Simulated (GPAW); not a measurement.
Runs of GPAW 26.7.0 on BaO. It takes space group Fm-3m (No. 225, cubic). The conventional cell has a = 5.500 Å, b = 5.500 Å, c = 5.500 Å, α = 90.00°, β = 90.00°, γ = 90.00°. Ba (site symmetry m-3m) has 6 O at 2.75 Å as nearest neighbours. O (site symmetry m-3m) is surrounded by 6 Ba at 2.75 Å. 

```csv
task,level,potentials or basis,spin,band path,band points,spin axis theta (degrees),spin axis phi (degrees),gap on the mesh (eV),pressure (GPa),V0 of scaled cells (Å³/atom),B0 (GPa)
band structure,r4SCAN,"GPAW PAW data sets (gpaw-data 1.2.1), pw","SOC, no magnetisation","GXWKGLUWLK,UX",60,54.7,45,(c),2.6,-,-
equation of state,AM05,"PAW data sets generated in the run's folder for this functional, pw",off,-,-,-,-,-,-,(a),73
equation of state,BP86+D3,"PAW data sets generated in the run's folder for this functional, pw",off,-,-,-,-,-,-,(b),75
band structure,MS2,"GPAW PAW data sets (gpaw-data 1.2.1), pw","SOC, no magnetisation","GXWKGLUWLK,UX",60,0,0,2.15,2.4,-,-
band structure,rSCAN,"GPAW PAW data sets (gpaw-data 1.2.1), pw","SOC, no magnetisation","GXWKGLUWLK,UX",60,54.7,45,2.34,2.8,-,-
band structure,vdW-DF2,"GPAW PAW data sets (gpaw-data 1.2.1), pw","SOC, no magnetisation","GXWKGLUWLK,UX",60,54.7,45,2.08,-,-,-
```

Alike in all rows: cell as given; k mesh 7 × 7 × 7; cutoff (eV) 800; smearing fermi-dirac 0.05 eV.

Problem. Estimate the missing entries.

Solution. (a) 21.27; (b) 21.11; (c) 2.37.

Caveats: spin-orbit coupling was added after a scalar SCF, so levels and gaps hold it while energy, forces, pressure and moments don't (some runs); this program's spin-orbit splittings come out too wide for heavy elements (some runs); the PAW data sets were made with another functional, which shifts forces and pressure a little (some runs); the mesh misses the band edges, which the band path finds closer together (some runs).

A k mesh can miss the band edges, and rows without SOC leave out spin-orbit coupling on Ba.

Runs at the PBE level aren't shown here.

Wall times with 2 atoms in the input: vdW-DF2 band structure, 42 s; BP86+D3 equation of state, 92 s; AM05 equation of state, 99 s; rSCAN band structure, 2 min; MS2 band structure, 2 min; r4SCAN band structure, 2 min. They ran on one thread of Arm Neoverse V2. The times give a sense of scale, and aren't a controlled comparison. The hosts were shared, so the times are rough.
